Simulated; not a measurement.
K3Sb: relaxation of cell and atoms

The calculation used DFT, LDA, all-electron LAPW, scalar-relativistic.

Command: `dft run input.yaml --threads 1 --pin off --max-ram 3072MiB --backend cpu --events-out ev --progress --plain --runs-dir out` The run took 33 s on 1 thread of Arm Neoverse V2 (shared host).

```yaml
crystal:
  lattice:
    - [0.0, 4.3568477145, 4.3568477145]
    - [4.3568477145, 0.0, 4.3568477145]
    - [4.3568477145, 4.3568477145, 0.0]
  atoms:
    - { symbol: K, position: [0.5, 0.5, 0.5] }
    - { symbol: K, position: [0.75, 0.75, 0.75] }
    - { symbol: K, position: [0.25, 0.25, 0.25] }
    - { symbol: Sb, position: [0.0, 0.0, 0.0] }
kpoints:
  mp_grid: { grid: [7, 7, 7] }
scf:
  occupations: { method: fermi_dirac, width: 0.05 }
hamiltonian:
  xc: lda
  pseudopotentials: { kind: all_electron, lapw: { basis_error: 0.001 } }
output:
  forces: true
  stress: true
relax:
  f_tol: 0.005
  max_steps: 80
  cell: {}
```

No spin–orbit coupling, which matters for the heavy atoms here.

The geometry is COD entry 1539468, unchecked; take it as a test cell. The listed cell was then made from it by scaling, straining or moving an atom.

Each frame lists the cell vectors (Å), then Cartesian positions (Å); symmetry keeps all forces zero. Free energies count from the first step, -225250.8164 eV.

The walk took 6 evaluations in all; steps that aren't listed are left out.

Step 1: E = 0.0 meV, P = -2.13 GPa

```
cell 0.0000 4.3568 4.3568 4.3568 0.0000 4.3568 4.3568 4.3568 0.0000
K     4.3568    4.3568    4.3568
K     6.5353    6.5353    6.5353
K     2.1784    2.1784    2.1784
Sb    0.0000    0.0000    0.0000
```

Step 2: E = -117.6 meV, P = -1.62 GPa

```
cell 0.0000 4.2675 4.2675 4.2675 0.0000 4.2675 4.2675 4.2675 0.0000
K     4.2675    4.2675    4.2675
K     6.4013    6.4013    6.4013
K     2.1338    2.1338    2.1338
Sb    0.0000    0.0000    0.0000
```

Step 3: E = -212.9 meV, P = 0.54 GPa

```
cell 0.0000 4.0551 4.0551 4.0551 0.0000 4.0551 4.0551 4.0551 0.0000
K     4.0551    4.0551    4.0551
K     6.0827    6.0827    6.0827
K     2.0276    2.0276    2.0276
Sb    0.0000    0.0000    0.0000
```

Step 4: E = -219.2 meV, P = -0.11 GPa

```
cell 0.0000 4.1043 4.1043 4.1043 0.0000 4.1043 4.1043 4.1043 0.0000
K     4.1043    4.1043    4.1043
K     6.1565    6.1565    6.1565
K     2.0522    2.0522    2.0522
Sb    0.0000    0.0000    0.0000
```

Question: How does the relaxation end?

Answer: It converges, with a = 8.192 Å, b = 8.192 Å, c = 8.192 Å, α = 90.00°, β = 90.00°, γ = 90.00° (conventional cell, space group Fm-3m). The last solve (on a basis chosen afresh for the final cell, so its energy is not quite comparable) gives E = -219.5 meV, P = -0.01 GPa:
```
cell 0.0000 4.0958 4.0958 4.0958 0.0000 4.0958 4.0958 4.0958 0.0000
K     4.0958    4.0958    4.0958
K     6.1437    6.1437    6.1437
K     2.0479    2.0479    2.0479
Sb    0.0000    0.0000    0.0000
```
